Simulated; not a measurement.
NbIr: single point with PBE

Crystal: NbIr.

```
Ir Nb
1.0
     2.85035    0.00000    0.00000
     0.00000    2.85035    0.00000
     0.00000    0.00000    3.86100
Ir Nb
1 1
Direct
  0.00000 0.00000 0.00000
  0.50000 0.50000 0.50000
```

- Program: an electronic-structure code
- Task: single point
- Functional: PBE
- Potentials or basis: built-in PAW
- Cutoff: 420 eV (not typed: the program's choice for these potentials)
- k mesh: 9 × 9 × 7
- Occupations: fermi-dirac, width 0.05 eV
- Spin: no spin polarisation

- Pressure: 6.2 GPa
- Band gap on the k mesh: none (metal or under the smearing width)

Stress tensor (GPa, compression positive):
```
5.46 0.00 0.00
0.00 5.46 0.00
0.00 0.00 7.80
```

Levels at points of the mesh, in eV from the Fermi level:
| k point | band 13 | band 14 | band 15 | band 16 | band 17 | band 18 |
| --- | --- | --- | --- | --- | --- | --- |
| (0.00, 0.00, 0.00) | -2.25 | -0.94 | -0.27 | 1.53 | 3.86 | 4.46 |

Wall time 3 s on 2 threads of AMD EPYC (Zen 3) (shared host), peak memory 0.35 GiB.

Spin-orbit coupling is left out, which matters for the levels of Ir.
